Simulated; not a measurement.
A run of the program is set up as follows.

File input.yaml:

```yaml
crystal:
  lattice:
    - [3.61, 0.0, 0.0]
    - [0.0, 3.61, 0.0]
    - [0.0, 0.0, 7.94]
  atoms:
    - { symbol: Hf, position: [0.497042, -0.008866, 0.725194] }
    - { symbol: Hf, position: [0.009022, 0.489087, 0.275518] }
    - { symbol: Ge, position: [0.490766, 0.481449, -0.007279] }
    - { symbol: Ge, position: [-0.010038, 0.0016, 0.005403] }
    - { symbol: S, position: [0.494512, 0.004568, 0.381077] }
    - { symbol: S, position: [0.00197, 0.495703, 0.621761] }
hamiltonian:
  xc: pbe
  pseudopotentials: { kind: paw }
kpoints:
  mp_grid: { grid: [7, 7, 4] }
scf:
  occupations: { method: fermi_dirac, width: 0.05 }
output:
  forces: true
  stress: true
  eigenvalues: true
```

Potentials or basis: built-in PAW.

Run with:

```bash
$ dft run input.yaml --threads 2 --pin off --max-ram 5120MiB --backend cpu --events-out ev --progress --plain --runs-dir out
```

**Question.** Estimate the pressure.

**Answer.** 3.1 GPa.

**Question.** Predict the largest force.

**Answer.** 0.722 eV/Å.

**Question.** Predict the band gap on the k mesh.

**Answer.** None (metal or under the smearing width).

Stress tensor (GPa, compression positive):
```
 2.62 -0.12 -0.14
-0.12  3.64  0.38
-0.14  0.38  3.00
```

Spin-orbit coupling is left out, which matters for the levels of Hf.

Run time: the PBE single point behind this (6 atoms in its input) needed 13 s of wall time on 2 threads of Intel Xeon 6975P-C (Granite Rapids), with a peak memory of 0.73 GiB. The host was shared, so the time is rough. The program was a development build.
